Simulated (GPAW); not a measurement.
# Nb2O5 (C2) in GPAW: reference runs

Aim: a first look at Nb2O5 with PBE, on the cell as given.

All numbers are computed with GPAW 26.7.0; they aren't measurements. Logs are shortened: lines on timing, memory, paths and dates and some standing lists are left out, and cuts for length are marked. The log counts tension as positive stress, the text compression.

## (1) Starting point

Symmetry: C2, No. 5, monoclinic system. Conventional cell: a = 6.182 Å, b = 5.253 Å, c = 5.845 Å, α = 90.00°, β = 118.62°, γ = 90.00°. Nb (site symmetry 1) has 5 O at 1.90 to 2.17 Å as nearest neighbours. O (site symmetry 1) has 2 Nb at 1.94 to 2.07 Å as nearest neighbours. O (site symmetry 1) has 2 Nb at 1.90 to 2.04 Å as nearest neighbours. O (site symmetry 2) is surrounded by 4 Nb at 2.17 to 2.41 Å and 2 O at 2.36 Å.

The cell comes from a database or a generator and needn't be the stable form of this composition.

## (2) Single point, PBE

Contents of run.py:

```python
from ase import Atoms
from ase.dft.bandgap import bandgap
from ase.io import write
from ase.units import Bohr, GPa
from gpaw import GPAW, PW
from gpaw.elf import elf_from_dft_calculation

atoms = Atoms(['Nb', 'Nb', 'O', 'O', 'O', 'O', 'O'],
              cell=[[3.091102, -2.626306, 0.0],
                    [3.091102, 2.626306, 0.0],
                    [-2.800159, 0.0, 5.130743]],
              scaled_positions=[[0.150302, 0.229092, 0.295059],
                                [0.770908, 0.849698, 0.704941],
                                [0.362684, 0.791066, 0.353734],
                                [0.762114, 0.88408, 0.036049],
                                [0.11592, 0.237886, 0.963951],
                                [0.208934, 0.637316, 0.646266],
                                [0.71714, 0.28286, 0.5]],
              pbc=True)

calc = GPAW(mode=PW(800),
            xc='PBE',
            kpts={'size': (7, 7, 5), 'gamma': True},
            occupations={'name': 'fermi-dirac', 'width': 0.05},
            nbands=49,
            convergence={'density': 1e-05, 'energy': 1e-05},
            maxiter=150,
            txt='gpaw.txt')
atoms.calc = calc
energy = atoms.get_potential_energy()
forces = atoms.get_forces()
stress = atoms.get_stress()
calc.write('gs.gpw')
write('result.traj', atoms)
print(f'Energy: {energy:.6f} eV')
print('Forces (eV/A):')
print(forces.round(4))
print('Stress (GPa):', (stress / GPa).round(3))
print('Fermi level:', round(calc.get_fermi_level(), 4), 'eV')
print(f'Gap: {bandgap(calc)[0]:.4f} eV, direct: {bandgap(calc, direct=True)[0]:.4f} eV')

# fields on the real-space grid
write('density.cube', atoms, data=calc.get_pseudo_density() * Bohr**3)
write('potential.cube', atoms, data=calc.get_electrostatic_potential())
write('elf.cube', atoms, data=elf_from_dft_calculation(calc).data)
```

Potentials or basis: GPAW PAW data sets (gpaw-data 1.2.1), pw.

Command:

```
OMP_NUM_THREADS=1 python run.py
```

gpaw.txt:

```text
__  _  _
 | _ |_)|_||  |
 |__||  | ||/\| - 26.7.0

Input parameters:
  mode=PW(ecut=800.0),
  convergence={'density': 1e-05, 'energy': 1e-05},
  kpts=MonkhorstPack(size=(7, 7, 5), gamma=True),
  maxiter=150,
  nbands=49,
  occupations=Occupations(name='fermi-dirac', width=0.05),
  xc=XC(name='PBE')

Diagonalizing LCAO Hamiltonian
Converting LCAO to pw mode

        O

               O   Nb

               O   O
             Nb
                        O

Atoms  # Å, Bohr magnetons
|   | symbol |         x |         y |        z |    initial magnetic moments |
|---|--------|-----------|-----------|----------|-----------------------------|
| 0 |     Nb |  0.346533 |  0.206927 | 1.513872 | ( 0.0000,  0.0000,  0.0000) |
| 1 |     Nb |  3.035512 |  0.206927 | 3.616871 | ( 0.0000,  0.0000,  0.0000) |
| 2 |      O |  2.575847 |  1.125062 | 1.814918 | ( 0.0000,  0.0000,  0.0000) |
| 3 |      O |  4.987611 |  0.320320 | 0.184958 | ( 0.0000,  0.0000,  0.0000) |
| 4 |      O | -1.605566 |  0.320320 | 4.945785 | ( 0.0000,  0.0000,  0.0000) |
| 5 |      O |  0.806198 |  1.125062 | 3.315825 | ( 0.0000,  0.0000,  0.0000) |
| 6 |      O |  1.691022 | -1.140552 | 2.565371 | ( 0.0000,  0.0000,  0.0000) |

Unit cell  # Å
| periodic |         x |         y |        z |  lengths |     angles |
|----------|-----------|-----------|----------|----------|------------|
|      yes |  3.091102 | -2.626306 | 0.000000 | 4.056155 | 111.412510 |
|      yes |  3.091102 |  2.626306 | 0.000000 | 4.056155 | 111.412510 |
|      yes | -2.800159 |  0.000000 | 5.130743 | 5.845119 |  80.704734 |

Number of symmetries: 2
Symmetry operations  # r_c * U_cc + t_c -> r_c
|   | kind |            matrix            |
|---|------|------------------------------|
| 0 |  E   |  1, 0, 0,  0, 1, 0,  0, 0, 1 |
| 1 |  C2  |  0,-1, 0, -1, 0, 0,  0, 0,-1 |

BZ-sampling:
  Number of BZ points: 245
  Number of IBZ points: 72

  Monkhorst-Pack size: [7, 7, 5]
  Monkhorst-Pack shift: [0, 0, 0]

K-points  # in reciprocal-cell coordinates
|     |                                coordinates |     weight |
|-----|--------------------------------------------|------------|
|   0 | (  0.00000000,   0.00000000,   0.00000000) | 0.00408163 |
|   1 | (  0.00000000,   0.00000000,   0.20000000) | 0.00816327 |
|   2 | (  0.00000000,   0.00000000,   0.40000000) | 0.00816327 |
|   3 | (  0.14285714,  -0.14285714,   0.00000000) | 0.00816327 |
|   4 | (  0.14285714,  -0.14285714,   0.20000000) | 0.01632653 |
|   5 | (  0.14285714,  -0.14285714,   0.40000000) | 0.01632653 |
|   6 | (  0.14285714,   0.00000000,  -0.40000000) | 0.01632653 |
|   7 | (  0.14285714,   0.00000000,  -0.20000000) | 0.01632653 |
|   8 | (  0.14285714,   0.00000000,   0.00000000) | 0.01632653 |
|   9 | (  0.14285714,   0.00000000,   0.20000000) | 0.01632653 |
| ... |                                            |            |
|  71 | (  0.42857143,   0.42857143,   0.40000000) | 0.00816327 |

Plane wave coefficients: 4299
Cutoff: 800.0 eV

Spin-components: 1 (collinear spins)
Bands:           49
Projectors:      37
Spin-degeneracy: 2
Datatype:        complex128

Parallelization:
  kpt:    1
  domain: 1
  band:   1

Density:
  Valence electrons: 56.0
  Components: 1
  Grid points: [27 27 40]
  Charge: 0.0  # |e|

Potential:
  Grid points: [27 27 40]

species:
  Nb:
    name:    Niobium
    Z:       41.0
    valence: 13
    core:    28
    charge:  0.0  # [|e|]
    compensation charges:
      type: gauss
      rc: 0.40  # [Å]
      lmax: 2
    cutoffs:
      filter: 2.35  # [Å]
      core: 1.51  # [Å]
    projectors
    | kind |    occ | energy [eV] | rcut [Å] |
    |------|--------|-------------|----------|
    |   4s |  2.000 |     -58.361 |    1.323 |
    |   5s |  1.000 |      -3.980 |    1.323 |
    |   4p |  6.000 |     -34.526 |    1.323 |
    |   5p |  0.000 |      -1.111 |    1.323 |
    |   4d |  4.000 |      -3.041 |    1.244 |
    |    d |        |      24.171 |    1.244 |

    Using partial waves for Nb as LCAO basis

  O:
    name:    Oxygen
    Z:       8.0
    valence: 6
    core:    2
    charge:  0.0  # [|e|]
    compensation charges:
      type: gauss
      rc: 0.21  # [Å]
      lmax: 2
    cutoffs:
      filter: 1.17  # [Å]
      core: 0.83  # [Å]
    projectors
    | kind |    occ | energy [eV] | rcut [Å] |
    |------|--------|-------------|----------|
    |   2s |  2.000 |     -23.961 |    0.688 |
    |   2p |  4.000 |      -9.029 |    0.598 |
    |    s |        |       3.251 |    0.688 |
    |    p |        |      18.182 |    0.598 |
    |    d |        |       0.000 |    0.619 |

    Using partial waves for O as LCAO basis

Reference energy: -218016.557084  # eV

eigensolver:
  PPCG
  Converge bands: occupied
  niter=2

density mixing:
  MSR1-Mixer
  Pratt-step length: 0.05
  Maximum mixing coefficient: 0.75
  Old densities: 10
  SVD Regularization: 0.005
  Good broyden scale: 1.0
  Trust region scale: 1.0
  Backstep threshold: 4.0
  History deletion threshold: 6.0
  Fourier metric: weight=20.0, sigma=0.015

occupation numbers:
  Fermi-Dirac:
    width: 0.0500  # eV

poisson solver:
  ecut: 6400.0  # eV

xc functional:
  name: PBE with 2 nearest neighbor stencil

convergence criteria:
[... 6 lines left out ...]
|iter     | |      energy | eigst |  dens |
|---------|-|-------------|-------|-------|
|iter:   1| |  -79.880676 | +0.31 |       |
|iter:   2| |  -74.655133 | -1.40 | -0.71 |
|iter:   3| |  -63.876430 | -0.35 | -0.77 |
|iter:   4| |  -63.186367 | -1.60 | -1.28 |
|iter:   5| |  -63.137299 | -2.17 | -1.55 |
|iter:   6| |  -63.134366 | -2.65 | -1.86 |
|iter:   7| |  -63.083384 | -3.21 | -1.92 |
|iter:   8| |  -63.081701 | -4.25 | -2.64 |
|iter:   9| |  -63.081578 | -5.05 | -3.10 |
|iter:  10| |  -63.081567c| -5.90 | -3.39 |
|iter:  11| |  -63.081562c| -6.83 | -3.76 |
|iter:  12| |  -63.081561c| -7.70c| -4.41 |
|iter:  13| |  -63.081561c| -8.74c| -5.30c|

Converged in 13 steps
Energy contributions relative to reference atoms: (reference = -218016.557084)

Energy contributions:
  Kinetic:          26.695085
  Coulomb:         -47.415922
  Zero:              0.601127
  External:          0.000000
  Xc:              -42.961851
  Entropy:          -0.000000
  Spinorbit:         0.000000
  ----------------------------
  Free energy:     -63.081561
  Extrapolated:    -63.081561

dipole moment: (0.000003, 7.553542, 0.000004)  # |e|*Ang

Fermi level: 6.759
Eigenvalues  # (at kpt = [0.000, 0.000, 0.000])
| band index |      eig [eV] | occ [0-2] |
|------------|---------------|-----------|
|          0 |       -49.691 |     2.000 |
|        ... |               |           |
|         20 |         3.057 |     2.000 |
|         21 |         3.172 |     2.000 |
|         22 |         3.496 |     2.000 |
|         23 |         3.912 |     2.000 |
|         24 |         4.183 |     2.000 |
|         25 |         4.433 |     2.000 |
[... 8 lines left out ...]
|         34 |        11.111 |     0.000 |
|         35 |        11.549 |     0.000 |
|        ... |               |           |
|         48 |        24.402 |     0.000 |

Gap: 1.924 eV
Transition (v -> c):
  (s=0, k=0, n=27, [0.00, 0.00, 0.00]) -> (s=0, k=54, n=28, [0.43, 0.00, 0.00])
Direct/indirect transitions are different
Direct gap: 2.404 eV
Transition at: (s=0, k=16, n=27, [0.29, -0.29, 0.00])

Forces  # eV/Ang
|        x |        y |        z |
|----------|----------|----------|
| -0.00181 | -0.42405 | -0.42742 |  # Nb   0
|  0.00181 | -0.42405 |  0.42742 |  # Nb   1
|  0.28718 |  0.37611 |  0.22654 |  # O    2
|  0.72228 | -0.06704 | -0.42638 |  # O    3
| -0.72228 | -0.06704 |  0.42638 |  # O    4
| -0.28718 |  0.37611 | -0.22654 |  # O    5
|  0.00000 |  0.22975 |  0.00000 |  # O    6

Stress tensor  # eV/Ang^3
|        x |         y |         z |
|----------|-----------|-----------|
| 0.038705 |  0.000000 |  0.002166 |
| 0.000000 |  0.035515 | -0.000000 |
| 0.002166 | -0.000000 |  0.060238 |

# Writing to gs.gpw (mode='')
```

Wall time 5.4 min (1 thread of Arm Neoverse V2, shared host); peak memory 0.5 GiB.

What came out:

- Free energy: -63.0816 eV
- Pressure: -7.2 GPa
- Largest force: 0.841 eV/Å
- Band gap on the k mesh: 1.92 eV, indirect (least direct gap 2.40 eV)

Forces in eV/Å, atoms in the order of the input:
```
Nb  -0.002 -0.424 -0.427
Nb   0.002 -0.424  0.427
O    0.287  0.376  0.227
O    0.722 -0.067 -0.426
O   -0.722 -0.067  0.426
O   -0.287  0.376 -0.227
O    0.000  0.230  0.000
```

Stress tensor (GPa, compression positive):
```
-6.20  0.00 -0.35
 0.00 -5.69  0.00
-0.35  0.00 -9.65
```

Levels at points of the mesh, in eV from the valence-band top:
```
           k point  band 26  band 27  band 28  band 29  band 30  band 31
(0.00, 0.00, 0.00)    -1.41    -1.02     0.00     2.92     3.05     3.35
```

Caveat: an odd mesh through Γ misses points on the zone boundary, where band edges often lie.
